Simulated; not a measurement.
# P: how the plane-wave cutoff moves the results

Computed with DFT PBE, scalar-relativistic, plane waves, PAW.

```
CELL_PARAMETERS angstrom
2.42469 0.00000 0.00000
0.00000 2.43854 0.00000
-0.02031 0.00000 4.85243
ATOMIC_POSITIONS crystal
P 0.00000 0.00000 0.25057
P 0.00000 0.00000 0.74943
```

The Γ-centred k-mesh is 18×18×10. The occupation rule is Gaussian smearing, 0.1 eV and the spin treatment is unpolarised. The valence charge of the PAW sets is P 5.

The atoms stay fixed while the plane-wave cutoff is varied. ΔE is the energy extrapolated to zero smearing, less that of the reference run (600 eV). The cell isn't necessarily relaxed at this level. Pressure is positive in compression and holds a correction for the finite cutoff (Pulay stress).

Times are rough; the reference took 18 s on 2 threads of Arm Neoverse N1, with other jobs on the host, peak memory 0.65 GiB.

| cutoff (eV) | ΔE (meV/atom) | P (GPa) | plane waves at Γ | wall time (s) |
| --- | --- | --- | --- | --- |
| 200 | ? | ? | ? | ? |
| 250 | 190 | 2.61 | 241 | 7.4 |
| 300 | 42.3 | 2.84 | 345 | 8.4 |
| 350 | 6.34 | 2.59 | 419 | 10 |
| 420 | 0.40 | 2.57 | 545 | 18 |
| 500 | ? | ? | ? | ? |
| 600 | 0.00 | 2.56 | 943 | 18 |

Question: Fill in the withheld rows.

Answer: The withheld rows:

```
cutoff (eV)  ΔE (meV/atom) P (GPa) plane waves at Γ  wall time (s)
        200            593     0.36               175            5.8
        500           0.17     2.56               733             15
```

This simple cubic form isn't the element's structure at ambient conditions.

5 further runs of this set didn't finish or converge.